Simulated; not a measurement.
CaVO₃: which magnetic state is lowest?

Method: DFT PBE, scalar-relativistic, plane waves, PAW.

```
Ca V O
1.0
     3.83041    0.00000    0.00000
     0.00000    3.83041    0.00000
     0.00000    0.00000    3.83041
Ca V O
1 1 3
Direct
  0.00000 0.00000 0.00000
  0.50000 0.50000 0.50000
  0.50000 0.50000 0.00000
  0.50000 0.00000 0.50000
  0.00000 0.50000 0.50000
```

| Property | Result |
| --- | --- |
| plane-wave cutoff | 420 eV |
| Γ-centred k-mesh | 10×10×10 |
| occupation rule | Gaussian smearing, 0.1 eV |
| list of starting moments (μB, in atom order) | 0 2 0 0 0 |
| check for lower electronic states after the SCF | off |

All runs keep this geometry, which isn't relaxed for the lowest state (largest force there 0.000 eV/Å, pressure -4.4 GPa) and needn't be a stable compound; relaxing each order can shift differences of a few meV. A propagation vector, in units of the reciprocal vectors, doubles the cell, which takes an equally dense mesh. The large starts are 0 3.5 0 0 0 μB. The small starts are 0 0.5 0 0 0 μB. No Hubbard U is used, and semilocal functionals often make open-shell oxides metallic. Site moments are spin moments in atom-centred spheres that scale with the neighbour distance. The states are those that the runs reached from these starts; a lower one can exist.

Q: Starts tried: no spin; ferromagnetic; large parallel starting moments; antiferromagnetic, doubled cell, propagation vector (0, 0, 1/2); antiferromagnetic, doubled cell, propagation vector (0, 1/2, 1/2); antiferromagnetic, doubled cell, propagation vector (1/2, 1/2, 1/2); small parallel starting moments. Which state comes out lowest, and what are the moments?

A: The lowest state is ferromagnetic, reached from the start “ferromagnetic” and the start “large parallel starting moments” and the start “small parallel starting moments”, with site moments (μB) V +0.27. The next state lies only 1.02 meV/atom higher, which mesh, smearing and relaxation can turn, so the order isn't settled.

| start | ends | energy above lowest (meV/atom) | site moments (μB) | gap on mesh (eV) | P (GPa) |
| --- | --- | --- | --- | --- | --- |
| no spin | non-magnetic | 1.90 | none over 0.05 | metal | -4.5 |
| ferromagnetic | ferromagnetic | 0.00 | V +0.27 | metal | -4.4 |
| large parallel starting moments | ferromagnetic | 0.00 | V +0.27 | metal | -4.4 |
| antiferromagnetic, doubled cell, propagation vector (0, 0, 1/2) | antiferromagnetic | 1.02 | V +0.25, V -0.25 | metal | -4.4 |
| antiferromagnetic, doubled cell, propagation vector (0, 1/2, 1/2) | non-magnetic | 1.90 | none over 0.05 | metal | -4.5 |
| antiferromagnetic, doubled cell, propagation vector (1/2, 1/2, 1/2) | non-magnetic | 1.90 | none over 0.05 | metal | -4.5 |
| small parallel starting moments | ferromagnetic | 0.00 | V +0.27 | metal | -4.4 |

Symmetry holds off the tilts and polar distortions that many cubic perovskites undergo.

Cost: 7 runs of about 4 core-minutes in all, on Arm Neoverse V1 (shared hosts).